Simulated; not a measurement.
## MoP across functionals

```
Mo P
1.0
     3.22300    0.00000    0.00000
    -1.61150    2.79120    0.00000
     0.00000    0.00000    3.19100
Mo P
1 1
Direct
  0.00000 0.00000 0.00000
  0.33333 0.66667 0.50000
```

Atom numbers follow the list: Mo1, P2.

The cell is COD entry 1539074, as deposited and not checked against the literature; nothing was relaxed.

Spin polarisation is left out, and whether a magnetic state lies lower isn't shown here.

One fixed cell is solved with several functionals by LAPW (all electrons), scalar-relativistically. A positive pressure means that the functional wants a larger cell.

Sampling and basis: a Γ-centred 15×15×13 k mesh, Fermi–Dirac smearing of 0.08 eV, basis error target 0.25 meV/atom, no spin polarisation.

**Question.** One of the runs gave P (GPa) = 0.85, lowest level at Γ above −25 eV, from the valence-band top or, without a gap, the Fermi level (eV) = -14.62. Which setting was it?
A. PBEsol
B. LDA
C. r²SCAN
D. PBE

**Answer.** C. The full set:
```tsv
setting	P (GPa)	lowest level at Γ above −25 eV, from the valence-band top or, without a gap, the Fermi level (eV)
PBE	2.77	-13.92
LDA	-7.07	-13.87
PBEsol	-3.60	-13.91
r²SCAN	0.85	-14.62
```

Time and hardware: 4 timed runs behind this (inputs of 2 atoms) took 47 to 90 s of wall time each, on one thread of Intel Xeon Platinum 8488C (Sapphire Rapids), where recorded. Some hosts were shared with other jobs. The program was a development build.
